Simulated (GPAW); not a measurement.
# TaS2 (P6_3/mmc) in GPAW: single point with PBE

Aim: the single point of TaS2 with PBE.

All numbers are computed with GPAW 26.7.0; they aren't measurements. Logs are shortened: lines on timing, memory, paths and dates and some standing lists are left out, and cuts for length are marked. The log counts tension as positive stress, the text compression.

## 1. The structure

The structure is hexagonal, space group P6_3/mmc (No. 194). The conventional cell has a = 3.339 Å, b = 3.339 Å, c = 12.551 Å, α = 90.00°, β = 90.00°, γ = 120.00°. Around Ta (site symmetry -6m2) lie 6 S at 2.47 Å. Around S (site symmetry 3m) lie 3 Ta at 2.47 Å.

The cell is a database's computed one.

## 2. Single point, PBE

Input file run.py:

```python
from ase.dft.bandgap import bandgap
from ase.io import read, write
from ase.units import Bohr, GPa
from gpaw import GPAW, PW
from gpaw.elf import elf_from_dft_calculation

atoms = read('POSCAR')

calc = GPAW(mode=PW(600),
            xc='PBE',
            kpts={'size': (9, 9, 3), 'gamma': True},
            occupations={'name': 'methfessel-paxton', 'order': 0, 'width': 0.011},
            nbands=45,
            convergence={'density': 1e-05, 'energy': 1e-05},
            maxiter=150,
            txt='gpaw.txt')
atoms.calc = calc
energy = atoms.get_potential_energy()
forces = atoms.get_forces()
stress = atoms.get_stress()
calc.write('gs.gpw')
write('result.traj', atoms)
print(f'Energy: {energy:.6f} eV')
print('Forces (eV/A):')
print(forces.round(4))
print('Stress (GPa):', (stress / GPa).round(3))
print('Fermi level:', round(calc.get_fermi_level(), 4), 'eV')
print(f'Gap: {bandgap(calc)[0]:.4f} eV, direct: {bandgap(calc, direct=True)[0]:.4f} eV')

# fields on the real-space grid
write('density.cube', atoms, data=calc.get_pseudo_density() * Bohr**3)
write('potential.cube', atoms, data=calc.get_electrostatic_potential())
write('elf.cube', atoms, data=elf_from_dft_calculation(calc).data)
```

Input file POSCAR:

```
TaS2
1.0
    3.3385202152      0.0000000000      0.0000000000
   -1.6692601076      2.8912433174      0.0000000000
    0.0000000000      0.0000000000     12.5510734900
Ta S
2 4
Direct
    0.0000000000      0.0000000000      0.7500000000
    0.0000000000      0.0000000000      0.2500000000
    0.3333333333      0.6666666667      0.3734672200
    0.6666666667      0.3333333333      0.8734672200
    0.6666666667      0.3333333333      0.6265327800
    0.3333333333      0.6666666667      0.1265327800
```

Potentials or basis: GPAW PAW data sets (gpaw-data 1.2.1), pw.

Command:

```sh
$ OMP_NUM_THREADS=1 python run.py
```

gpaw.txt:

```text
__  _  _
 | _ |_)|_||  |
 |__||  | ||/\| - 26.7.0

Input parameters:
  mode=PW(ecut=600.0),
  convergence={'density': 1e-05, 'energy': 1e-05},
  kpts=MonkhorstPack(size=(9, 9, 3), gamma=True),
  maxiter=150,
  nbands=45,
  occupations=Occupations(name='methfessel-paxton', order=0, width=0.011),
  xc=XC(name='PBE')

Diagonalizing LCAO Hamiltonian
Converting LCAO to pw mode

            S

       Ta
            S

         S

       Ta
         S

Atoms  # Å, Bohr magnetons
|   | symbol |         x |        y |         z |    initial magnetic moments |
|---|--------|-----------|----------|-----------|-----------------------------|
| 0 |     Ta |  0.000000 | 0.000000 |  9.413305 | ( 0.0000,  0.0000,  0.0000) |
| 1 |     Ta |  0.000000 | 0.000000 |  3.137768 | ( 0.0000,  0.0000,  0.0000) |
| 2 |      S | -0.000000 | 1.927496 |  4.687415 | ( 0.0000,  0.0000,  0.0000) |
| 3 |      S |  1.669260 | 0.963748 | 10.962951 | ( 0.0000,  0.0000,  0.0000) |
| 4 |      S |  1.669260 | 0.963748 |  7.863659 | ( 0.0000,  0.0000,  0.0000) |
| 5 |      S | -0.000000 | 1.927496 |  1.588122 | ( 0.0000,  0.0000,  0.0000) |

Unit cell  # Å
| periodic |         x |        y |         z |   lengths |     angles |
|----------|-----------|----------|-----------|-----------|------------|
|      yes |  3.338520 | 0.000000 |  0.000000 |  3.338520 |  90.000000 |
|      yes | -1.669260 | 2.891243 |  0.000000 |  3.338520 |  90.000000 |
|      yes |  0.000000 | 0.000000 | 12.551073 | 12.551073 | 120.000000 |

Number of symmetries: 12
Symmetry operations  # r_c * U_cc + t_c -> r_c
|    | kind |            matrix            |
|----|------|------------------------------|
|  0 |  σ   |  1, 1, 0,  0,-1, 0,  0, 0, 1 |
|  1 |  S6  |  1, 1, 0, -1, 0, 0,  0, 0,-1 |
|  2 |  E   |  1, 0, 0,  0, 1, 0,  0, 0, 1 |
|  3 |  C2  |  1, 0, 0, -1,-1, 0,  0, 0,-1 |
|  4 |  C2  |  0, 1, 0,  1, 0, 0,  0, 0,-1 |
|  5 |  C3  |  0, 1, 0, -1,-1, 0,  0, 0, 1 |
|  6 |  S6  |  0,-1, 0,  1, 1, 0,  0, 0,-1 |
|  7 |  σ   |  0,-1, 0, -1, 0, 0,  0, 0, 1 |
|  8 |  σ   | -1, 0, 0,  1, 1, 0,  0, 0, 1 |
|  9 |  i   | -1, 0, 0,  0,-1, 0,  0, 0,-1 |
| 10 |  C3  | -1,-1, 0,  1, 0, 0,  0, 0, 1 |
| 11 |  C2  | -1,-1, 0,  0, 1, 0,  0, 0,-1 |

BZ-sampling:
  Number of BZ points: 243
  Number of IBZ points: 31

  Monkhorst-Pack size: [9, 9, 3]
  Monkhorst-Pack shift: [0, 0, 0]

K-points  # in reciprocal-cell coordinates
|     |                                coordinates |     weight |
|-----|--------------------------------------------|------------|
|   0 | (  0.00000000,   0.00000000,   0.00000000) | 0.00411523 |
|   1 | (  0.00000000,   0.00000000,   0.33333333) | 0.00823045 |
|   2 | (  0.11111111,   0.00000000,  -0.33333333) | 0.02469136 |
|   3 | (  0.11111111,   0.00000000,   0.00000000) | 0.02469136 |
|   4 | (  0.11111111,   0.00000000,   0.33333333) | 0.02469136 |
|   5 | (  0.22222222,  -0.11111111,   0.00000000) | 0.02469136 |
|   6 | (  0.22222222,  -0.11111111,   0.33333333) | 0.04938272 |
|   7 | (  0.22222222,   0.00000000,  -0.33333333) | 0.02469136 |
|   8 | (  0.22222222,   0.00000000,   0.00000000) | 0.02469136 |
|   9 | (  0.22222222,   0.00000000,   0.33333333) | 0.02469136 |
| ... |                                            |            |
|  30 | (  0.44444444,   0.44444444,   0.33333333) | 0.04938272 |

Plane wave coefficients: 4095
Cutoff: 600.0 eV

Spin-components: 1 (collinear spins)
Bands:           45
Projectors:      32
Spin-degeneracy: 2
Datatype:        complex128

Parallelization:
  kpt:    1
  domain: 1
  band:   1

Density:
  Valence electrons: 50.0
  Components: 1
  Grid points: [20 20 72]
  Charge: 0.0  # |e|

Potential:
  Grid points: [20 20 72]

species:
  Ta:
    name:    Tantalum
    Z:       73.0
    valence: 13
    core:    60
    charge:  0.0  # [|e|]
    compensation charges:
      type: gauss
      rc: 0.42  # [Å]
      lmax: 2
    cutoffs:
      filter: 2.36  # [Å]
      core: 3.45  # [Å]
    projectors
    | kind |    occ | energy [eV] | rcut [Å] |
    |------|--------|-------------|----------|
    |   5s |  2.000 |     -72.790 |    1.365 |
    |   6s |  2.000 |      -5.429 |    1.365 |
    |   5p |  6.000 |     -39.427 |    1.349 |
    |   6p |  0.000 |      -1.396 |    1.349 |
    |   5d |  3.000 |      -3.603 |    1.307 |
    |    d |        |      23.609 |    1.307 |

    Using partial waves for Ta as LCAO basis

  S:
    name:    Sulfur
    Z:       16.0
    valence: 6
    core:    10
    charge:  0.0  # [|e|]
    compensation charges:
      type: gauss
      rc: 0.24  # [Å]
      lmax: 2
    cutoffs:
      filter: 1.77  # [Å]
      core: 1.66  # [Å]
    projectors
    | kind |    occ | energy [eV] | rcut [Å] |
    |------|--------|-------------|----------|
    |   3s |  2.000 |     -17.254 |    0.974 |
    |   3p |  4.000 |      -7.008 |    0.979 |
    |    s |        |       9.957 |    0.974 |
    |    p |        |      20.203 |    0.979 |
    |    d |        |       0.000 |    0.900 |

    Using partial waves for S as LCAO basis

Reference energy: -891775.362392  # eV

eigensolver:
  PPCG
  Converge bands: occupied
  niter=2

density mixing:
  MSR1-Mixer
  Pratt-step length: 0.05
  Maximum mixing coefficient: 0.75
  Old densities: 10
  SVD Regularization: 0.005
  Good broyden scale: 1.0
  Trust region scale: 1.0
  Backstep threshold: 4.0
  History deletion threshold: 6.0
  Fourier metric: weight=20.0, sigma=0.015

occupation numbers:
  Methfessel-Paxton:
    width: 0.0110  # eV
    order: 0

poisson solver:
  ecut: 4800.0  # eV

xc functional:
  name: PBE with 2 nearest neighbor stencil

convergence criteria:
- Maximum integral of absolute [dens]ity change: 1e-05 electrons / valence electron
- Maximum [total energy] change in last 3 cyles: 1e-05 eV / valence electron
- Maximum integral of absolute [eigenst]ate change: 4e-08 eV^2 / valence electron
maximum number of iterations: 150

SCF iterations
|iter     | |      energy | eigst |  dens |
|---------|-|-------------|-------|-------|
|iter:   1| |  -43.269985 | +0.38 |       |
|iter:   2| |  -43.279628 | -1.30 | -1.11 |
|iter:   3| |  -42.717034 | -1.24 | -1.17 |
|iter:   4| |  -42.538197 | -1.96 | -1.40 |
|iter:   5| |  -42.452916 | -2.14 | -1.70 |
|iter:   6| |  -42.501887 | -3.00 | -2.13 |
|iter:   7| |  -42.455704 | -3.26 | -2.06 |
|iter:   8| |  -42.455758 | -4.85 | -2.88 |
|iter:   9| |  -42.455771c| -5.78 | -3.40 |
|iter:  10| |  -42.455771c| -7.20 | -4.21 |
|iter:  11| |  -42.455771c| -7.86c| -4.77 |
|iter:  12| |  -42.455771c| -8.37c| -5.22c|

Converged in 12 steps
Energy contributions relative to reference atoms: (reference = -891775.362392)

Energy contributions:
  Kinetic:          38.232787
  Coulomb:         -42.623683
  Zero:             -0.036333
  External:          0.000000
  Xc:              -38.028207
  Entropy:          -0.000668
  Spinorbit:         0.000000
  ----------------------------
  Free energy:     -42.456105
  Extrapolated:    -42.455771

dipole moment: (-11.989396, -20.766243, -0.000012)  # |e|*Ang

Fermi level: 6.450
Eigenvalues  # (at kpt = [0.000, 0.000, 0.000])
| band index |      eig [eV] | occ [0-2] |
|------------|---------------|-----------|
|          0 |       -61.352 |     2.000 |
|        ... |               |           |
|         16 |         4.004 |     2.000 |
|         17 |         4.004 |     2.000 |
|         18 |         4.164 |     2.000 |
|         19 |         5.125 |     2.000 |
|         20 |         5.125 |     2.000 |
|         21 |         5.147 |     2.000 |
[... 8 lines left out ...]
|         30 |         9.821 |     0.000 |
|         31 |         9.821 |     0.000 |
|        ... |               |           |
|         44 |        18.324 |     0.000 |

No gap
No difference between direct/indirect transitions

Forces  # eV/Ang
|        x |        y |        z |
|----------|----------|----------|
|  0.00000 | -0.00000 | -0.00003 |  # Ta   0
| -0.00000 |  0.00000 |  0.00003 |  # Ta   1
| -0.00000 | -0.00000 |  0.24989 |  # S    2
|  0.00000 | -0.00000 |  0.25007 |  # S    3
|  0.00000 |  0.00000 | -0.24989 |  # S    4
| -0.00000 | -0.00000 | -0.25007 |  # S    5

Stress tensor  # eV/Ang^3
|         x |         y |         z |
|-----------|-----------|-----------|
| -0.005833 |  0.000000 |  0.000000 |
|  0.000000 | -0.005833 |  0.000000 |
|  0.000000 |  0.000000 | -0.018759 |

# Writing to gs.gpw (mode='')
```

stdout:

```text
Energy: -42.455771 eV
Forces (eV/A):
[[ 0.     -0.     -0.    ]
 [-0.      0.      0.    ]
 [-0.     -0.      0.2499]
 [ 0.     -0.      0.2501]
 [ 0.      0.     -0.2499]
 [-0.     -0.     -0.2501]]
Stress (GPa): [-0.935 -0.935 -3.006  0.     0.     0.   ]
Fermi level: 6.4501 eV
Gap: 0.0000 eV, direct: 0.0000 eV
```

Wall time 85 s (1 thread of Arm Neoverse V2, shared host); peak memory 0.29 GiB.

What came out:

* Free energy: -42.4561 eV
* Pressure: 1.6 GPa
* Largest force: 0.250 eV/Å
* Band gap on the k mesh: none (metal or under the smearing width)

Forces in eV/Å, atoms in the order of the input:
```
Ta   0.000  0.000  0.000
Ta   0.000  0.000  0.000
S    0.000  0.000  0.250
S    0.000  0.000  0.250
S    0.000  0.000 -0.250
S    0.000  0.000 -0.250
```

Caveat: this functional lacks dispersion, which binds the layers, so the pressure and a relaxed spacing across them are unreliable.
